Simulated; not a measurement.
SrHfO3 under changes of volume

One of the cells (13.924 Å³/atom); the others are scaled copies at fixed shape and fractional positions:

```
Hf Sr O
1.0
     4.11380    0.00000    0.00000
     0.00000    4.11380    0.00000
     0.00000    0.00000    4.11380
Hf Sr O
1 1 3
Direct
  0.00000 0.00000 0.00000
  0.50000 0.50000 0.50000
  0.00000 0.00000 0.50000
  0.00000 0.50000 0.00000
  0.50000 0.00000 0.00000
```

```yaml
Program: an electronic-structure code
Functional: PBE
Potentials_or_basis: built-in PAW
Cutoff: "420 eV (not typed: the program's choice for these potentials)"
k_mesh: 7 × 7 × 7
Occupations: fermi-dirac, width 0.05 eV
Spin: no spin polarisation
```

```csv
volume (Å³/atom),energy over the lowest point (meV/atom),pressure (GPa),gap on the mesh (eV)
13.088,59.10,17.0,3.99
13.367,33.59,12.4,3.96
13.645,?,?,?
13.924,4.81,4.5,3.88
14.202,0.00,1.1,3.84
14.481,0.86,-2.0,3.80
14.759,6.67,-4.7,3.76
```

What does the run at 13.645 Å³/atom give?

Energy over the lowest point 15.82 meV/atom; pressure 8.2 GPa; gap on the mesh 3.92 eV.

Worked out: A Birch-Murnaghan fit of order 3 (a polynomial in V^(-2/3)) to the other rows has its minimum at 14.30 Å³/atom with B0 = V·E''(V) = 159 GPa and B' = 4.3. It gives 15.79 meV/atom at 13.645 Å³/atom, against the run's 15.82, and -dE/dV = 8.2 GPa, against 8.2. A straight line through the other rows of the gap, of slope -1.94 eV per unit of ln V, gives 3.92 eV, against the run's 3.92.

Energies are extrapolated to zero smearing.

Caveats: odd divisions of the mesh miss points on the zone boundary, where band edges often lie, so the gap on the mesh can be too wide; spin-orbit coupling is left out, which moves the levels of the heavy elements.

A mesh can miss the band edges.

Timing: 7 timed runs behind this (PBE single point; inputs of 5 atoms) needed 1.4 to 2.1 s of wall time each (median 1.5 s), on 2 threads of Arm Neoverse V2. Launch command: `dft run input.yaml --threads 2 --pin off --max-ram 5120MiB --backend cpu --events-out ev --progress --plain --runs-dir out`. The hosts were shared with other jobs. The program was a development build.
